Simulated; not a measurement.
Space group P4/nmm:1 (No. 129). a = 3.566 Å, b = 3.566 Å, c = 4.865 Å, α = 90.00°, β = 90.00°, γ = 90.00°
| atom | site | symmetry | x | y | z |
| --- | --- | --- | --- | --- | --- |
| Fe | 2a | -4m2 | 0.0000 | 0.0000 | 0.0000 |
| S | 2c | 4mm | 0.0000 | 0.5000 | 0.2491 |

Equation of state of this FeS structure (not necessarily the ground state), with shape and atoms relaxed at each volume where symmetry leaves them free. It has no gap at any of these volumes. The calculation used DFT PBE+D3(BJ), scalar-relativistic, plane waves, PAW.

Settings: cutoff 420 eV, Γ-centred mesh 12×12×10 on the computed 4-atom cell, Gaussian smearing of 0.10 eV; no spin polarisation.

```tsv
V (Å³/atom)	E − E(largest V) (meV/atom)	P (GPa)
13.609	27.24	8.05
14.073	8.15	5.30
14.537	-3.79	3.13
15.001	-10.07	1.39
15.465	-11.99	0.01
15.929	-10.68	-0.94
16.393	-7.07	-1.59
17.012	0.00	-2.09
```

Task: Fit a third-order Birch–Murnaghan equation to E(V).

Result: V0 = 15.49 Å³/atom, B0 = 36 GPa, B0' = 9.2. B0' is unusual or poorly fixed by this range.

This form isn't the usual stable structure of the compound.

Wall time of the runs with 4 atoms in the input, where recorded: PBE+D3(BJ) cell relaxation, 36 s; PBE+D3(BJ) fixed-volume relaxation (7 runs), 31 to 49 s each. They ran on one thread of Intel Xeon Platinum 8559C (Emerald Rapids). Each time covers all that its run computed. The hosts were shared with other jobs. The program was a development build.
